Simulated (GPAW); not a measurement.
Write an ASE script for GPAW 26.7.0 that does the following.

| Quantity | Value |
| --- | --- |
| Task | equation of state |
| Functional | SCAN |
| Potentials or basis | GPAW PAW data sets (gpaw-data 1.2.1) |
| Cutoff | 600 eV |
| Basis | pw |
| k mesh | 6 × 6 × 6 |
| Occupations | fermi-dirac, width 0.05 eV |
| Spin | no spin polarisation |
| Maxiter | 150 |
| Eos scales | [0.94, 0.96, 0.98, 1.0, 1.02, 1.04, 1.06] |

The structure of PbSe (Clausthalite) lies in PbSe.xyz:

```xyz
2
Lattice="0.0000000000 3.0606500000 3.0606500000 3.0606500000 0.0000000000 3.0606500000 3.0606500000 3.0606500000 0.0000000000" Properties=species:S:1:pos:R:3 pbc="T T T"
Pb     0.0000000000      0.0000000000      0.0000000000
Se     3.0606500000      3.0606500000      3.0606500000
```

The input as run:

run.py

```python
from ase.eos import EquationOfState
from ase.io import Trajectory, read
from ase.units import GPa
from gpaw import GPAW, PW

atoms = read('PbSe.xyz')

traj = Trajectory('eos.traj', 'w')
volumes, energies = [], []
for x in [0.94, 0.96, 0.98, 1.0, 1.02, 1.04, 1.06]:
    a = atoms.copy()
    a.set_cell(atoms.cell * x**(1 / 3), scale_atoms=True)
    calc = GPAW(mode=PW(600),
                xc='MGGA_X_SCAN+MGGA_C_SCAN',
                kpts={'size': (6, 6, 6), 'gamma': True},
                occupations={'name': 'fermi-dirac', 'width': 0.05},
                nbands=19,
                convergence={'density': 1e-05, 'energy': 1e-05},
                maxiter=150,
                txt=f'eos-{x:.2f}.txt')
    a.calc = calc
    energies.append(a.get_potential_energy(force_consistent=True))
    volumes.append(a.get_volume())
    p = -a.get_stress()[:3].mean() / GPa
    calc.write(f'eos-{x:.2f}.gpw')
    traj.write(a)
    print(f'{x:.2f} {volumes[-1]:10.4f} A^3 {energies[-1]:14.6f} eV {p:9.3f} GPa', flush=True)

v0, e0, B = EquationOfState(volumes, energies, eos='birchmurnaghan').fit()
print(f'V0 = {v0:.4f} A^3, E0 = {e0:.6f} eV, B0 = {B / GPa:.2f} GPa')
```

Potentials or basis: GPAW PAW data sets (gpaw-data 1.2.1), pw.

The run is started by

```bash
$ OMP_NUM_THREADS=1 python run.py
```

Results of the run:

```
Equilibrium volume : 29.14 Å³/atom (rough: see the caveat)
Bulk modulus       : 52 GPa (rough)
```

Caveat: the PAW data sets were made with another functional, which shifts forces and pressure a little.

Wall time 3.9 min on 1 thread of Arm Neoverse V1, with other jobs on the host, peak memory 0.97 GiB.
